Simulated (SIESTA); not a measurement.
# In2Au under changes of volume

One of the cells (22.907 Å³/atom); the others are scaled copies at fixed shape and fractional positions:

```xyz
3
Lattice="0.0000 3.2510 3.2510 3.2510 0.0000 3.2510 3.2510 3.2510 0.0000" Properties=species:S:1:pos:R:3 pbc="T T T"
Au    0.0000    0.0000    0.0000
In    4.8765    4.8765    4.8765
In    1.6255    1.6255    1.6255
```

- Program: SIESTA 5.4.2
- Functional: PBEsol
- Potentials or basis: PseudoDojo 0.4 standard (PBEsol files)
- Basis: DZP (energy shift 0.003 Ry; two zetas on semicore shells)
- Grid cutoff: 800 Ry
- Energy shift: 0.003 Ry
- k mesh: 7 × 7 × 7
- Occupations: fermi-dirac, width 0.05 eV
- Spin: no spin polarisation

```tsv
volume (Å³/atom)	energy over the lowest point (meV/atom)	pressure (GPa)
21.532	49.55	8.1
21.990	29.70	5.9
22.448	15.69	4.1
22.907	?	?
23.365	1.90	1.2
23.823	0.00	0.0
24.281	1.35	-1.1
```

Task: What does the run at 22.907 Å³/atom give?

Result: Energy over the lowest point 6.74 meV/atom; pressure 2.4 GPa.

Worked out: A Birch-Murnaghan fit of order 3 (a polynomial in V^(-2/3)) to the other rows has its minimum at 23.85 Å³/atom with B0 = V·E''(V) = 49 GPa (rough, since the energies scatter). It gives 6.70 meV/atom at 22.907 Å³/atom, against the run's 6.74, and -dE/dV = 2.4 GPa, against 2.4.

Energies are extrapolated to zero smearing.

Caveats: short orbitals over semicore shells can move pressures by several GPa; the basis of atomic orbitals isn't converged, which shifts pressures, moduli and gaps.

Run times: 7 timed runs behind this (PBEsol single point; inputs of 3 atoms) needed 86 s to 1.9 min of wall time each (median 1.7 min), on one thread of Intel Xeon 6975P-C (Granite Rapids). Launch command of the longest: `siesta < In2Au.fdf > In2Au.out 2>&1`. The hosts were shared with other jobs, which can slow a run.
